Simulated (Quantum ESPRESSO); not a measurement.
## SbPb under changes of volume

One of the cells (30.342 Å³/atom); the others are scaled copies at fixed shape and fractional positions:

```
CELL_PARAMETERS angstrom
2.07582 -2.68033 0.00000
2.07582 2.68033 0.00000
0.00000 0.00000 5.45348
ATOMIC_POSITIONS crystal
Pb 0.00000 0.00000 0.00000
Sb 0.50000 0.50000 0.50000
```

The cell comes from a database or a generator and needn't be the stable form of this composition.

| Property | Result |
| --- | --- |
| Program | Quantum ESPRESSO 7.5 |
| Functional | PBE |
| Potentials or basis | SSSP 1.3 efficiency PBE |
| Cutoff | 748 eV |
| Density cutoff | 5987 eV |
| k mesh | 8 × 8 × 5 |
| Occupations | fermi-dirac, width 0.05 eV |
| Spin | no spin polarisation |

```csv
volume (Å³/atom),energy over the lowest point (meV/atom),pressure (GPa)
28.522,10.36,2.5
29.129,3.04,1.3
29.736,0.00,0.2
30.342,0.74,-0.7
30.949,4.85,-1.6
31.556,?,?
32.163,21.72,-3.0
```

Problem. What does the run at 31.556 Å³/atom give?

Solution. Energy over the lowest point 11.95 meV/atom; pressure -2.3 GPa.

Worked out: A Birch-Murnaghan fit of order 3 (a polynomial in V^(-2/3)) to the other rows has its minimum at 29.91 Å³/atom with B0 = V·E''(V) = 48 GPa and B' = 4.8 at fixed shape and positions, which overstates the stiffness. It gives 11.96 meV/atom at 31.556 Å³/atom, against the run's 11.95, and -dE/dV = -2.2 GPa, against -2.3.

Energies are extrapolated to zero smearing.

Run times: 7 timed runs behind this (PBE single point; inputs of 2 atoms) needed 78 s to 1.7 min of wall time each (median 87 s), on one thread of Arm Neoverse V1. Launch command: `OMP_NUM_THREADS=1 pw.x -in pw.in > pw.out`. The hosts were shared with other jobs, which can slow a run.
